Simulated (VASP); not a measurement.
Al2O3 in VASP: convergence with ENCUT

Input of the first run (ENCUT 400 eV); the others differ in this setting and in those tied to it:

Contents of INCAR:

```
SYSTEM = Al2O3
  PREC = Accurate
  ENCUT = 400
  EDIFF = 1E-6
  ISMEAR = 0
  SIGMA = 0.02
  LREAL = .False.
  LASPH = .True.
  NELM = 60
  ALGO = Fast
  ISIF = 2
  LWAVE = .False.
  LCHARG = .False.
  GGA = PS
```

Contents of KPOINTS:

```
regular mesh
0
Gamma
  5 5 5
  0 0 0
```

Contents of POSCAR:

```
Al2O3
1.0
    2.3988000139      1.3849478338      4.4627087000
   -2.3988000139      1.3849478338      4.4627087000
    0.0000000000     -2.7698956675      4.4627087000
Al O
4 6
Direct
    0.6977970000      0.6897110000      0.6929920000
    0.3041710000      0.3079640000      0.3100300000
    0.4983800000      0.5018910000      0.5030280000
    0.0043190000     -0.0033330000      0.0017130000
    0.1089580000      0.3958010000      0.7203410000
    0.2745900000      0.8891070000      0.6082430000
    0.6035910000      0.2800320000      0.8897600000
    0.3995270000      0.7129630000      0.1114180000
    0.7182570000      0.1096000000      0.3999930000
    0.8955940000      0.6034960000      0.2749640000
```

Potentials or basis: VASP PAW PBE potentials, release 64 (Al, O_s).

Command:

```bash
$ cat potpaw_PBE.64/Al/POTCAR potpaw_PBE.64/O_s/POTCAR > POTCAR
$ mpirun -np 1 vasp_std > vasp.out
```

The cell isn't the ideal one: atoms moved at random, drawn with an rms of 0.02 Å.

The cell comes from a database or a generator and needn't be the stable form of this composition.

Hardware: 1 thread of Intel(R) Xeon(R) Platinum 8488C (Sapphire Rapids), on a shared host.

**Question.** The values tried are 400 eV, 450 eV, 500 eV, 600 eV, 800 eV, loosest first. From which on does the pressure stay within 0.1 GPa of the tightest run that finished?

**Answer.** From 600 eV on.

| ENCUT | energy less the tightest run, at zero smearing (meV/atom) | pressure (GPa) | largest force (eV/Å) | SCF cycles | CPU time (s) | peak memory (GiB) |
| --- | --- | --- | --- | --- | --- | --- |
| 400 eV | 4.54 | 2.67 | 0.599 | 18 | 200 | 0.24 |
| 450 eV | 2.06 | 2.55 | 0.598 | 19 | 180 | 0.25 |
| 500 eV | 0.87 | 2.69 | 0.597 | 19 | 300 | 0.3 |
| 600 eV | 0.39 | 2.97 | 0.596 | 19 | 290 | 0.34 |
| 800 eV | 0.00 | 2.98 | 0.596 | 19 | 510 | 0.44 |

Against the tightest run, the energy stays within 1 meV/atom from 500 eV on; the largest force stays within 0.005 eV/Å from 400 eV on. The tightest run that finished is the yardstick and may itself not be fully converged.

Caveat, for the tightest run too: the PAW data sets were made with another functional, which shifts forces and pressure a little.
